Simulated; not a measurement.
These are results of DFT PBE, scalar-relativistic, plane waves, PAW, not measurements. Cutoff 420 eV, Γ-centred meshes of about 0.25 Å⁻¹ or finer for metals and 0.3 Å⁻¹ for insulators (2π included), Gaussian smearing. No spin polarisation. Cell and atoms relax within the symmetry of the start, first on a coarse mesh.

One candidate of a structure search for GaSb was built on the sites of a database cell of AsRu (Pnma), with a guessed size:

```
CELL_PARAMETERS angstrom
6.26533 0.00000 0.00000
0.00000 3.65412 0.00000
0.00000 0.00000 6.96187
ATOMIC_POSITIONS crystal
Ga 0.49457 0.25000 0.70446
Ga 0.50543 0.75000 0.29554
Ga 0.99457 0.25000 0.79554
Ga 0.00543 0.75000 0.20446
Sb 0.69622 0.25000 0.06990
Sb 0.30378 0.75000 0.93010
Sb 0.19622 0.25000 0.43010
Sb 0.80378 0.75000 0.56990
```

Question: Where does the relaxation end?

Answer: It goes from Pnma at 19.9 Å³/atom to Cmcm at 24.1 Å³/atom. Conventional cell: a = 3.211 Å, b = 7.720 Å, c = 7.783 Å. Ga has 2 Sb at 2.88 Å, 4 Sb at 3.06 Å and 2 Ga at 3.21 Å; around Sb lie 2 Ga at 2.88 Å, 4 Ga at 3.06 Å and 2 Sb at 3.21 Å.

```xyz
4
Lattice="1.6053 -3.8601 0.0000 1.6053 3.8601 0.0000 0.0000 0.0000 7.7829" Properties=species:S:1:pos:R:3 pbc="T T T"
Ga    0.0000    0.0000    0.0000
Ga    0.0000    0.0000    3.8915
Sb    1.6053   -1.7402    5.8372
Sb    1.6053    1.7402    1.9457
```

Question: How far does this end lie above the lowest GaSb cell of the search, and what is that cell?

Answer: It lies 209 meV/atom above the lowest cell, into which a cell as deposited in COD also relaxes. That cell is of the zinc blende type. Space group F-43m (No. 216), cubic, a = 6.216 Å. Around Ga lie 4 Sb at 2.69 Å; around Sb lie 4 Ga at 2.69 Å. Counting Sb atoms around Ga (those within 1.25 times the shortest such distance or 1.15 times the sum of covalent radii), the guess's end has Ga 6 and the lowest cell has Ga 4. The lowest cell has 30.0 Å³/atom and no gap on its mesh; the guess's end has none either.

These runs have no spin–orbit coupling, which can matter for Sb. The zero gap of F-43m may come from the functional, which often closes small gaps. The guess's end is held by its symmetry and can be a saddle point. Forms with larger cells weren't tried and may lie lower. Some candidate types were left out of the draw beforehand, so a known form may be missing.

Time and hardware: 5 of the runs behind this (PBE cell relaxation; inputs of 2 to 8 atoms) took 19 s to 2.1 min of wall time each (median 44 s), on one thread of Intel Xeon 6975P-C (Granite Rapids). Launch command: `dft run input.yaml --threads 1 --pin off --max-ram 2560MiB --backend cpu --events-out ev --progress --plain --runs-dir out`. The hosts were shared, so the times are rough. The program was a development build.
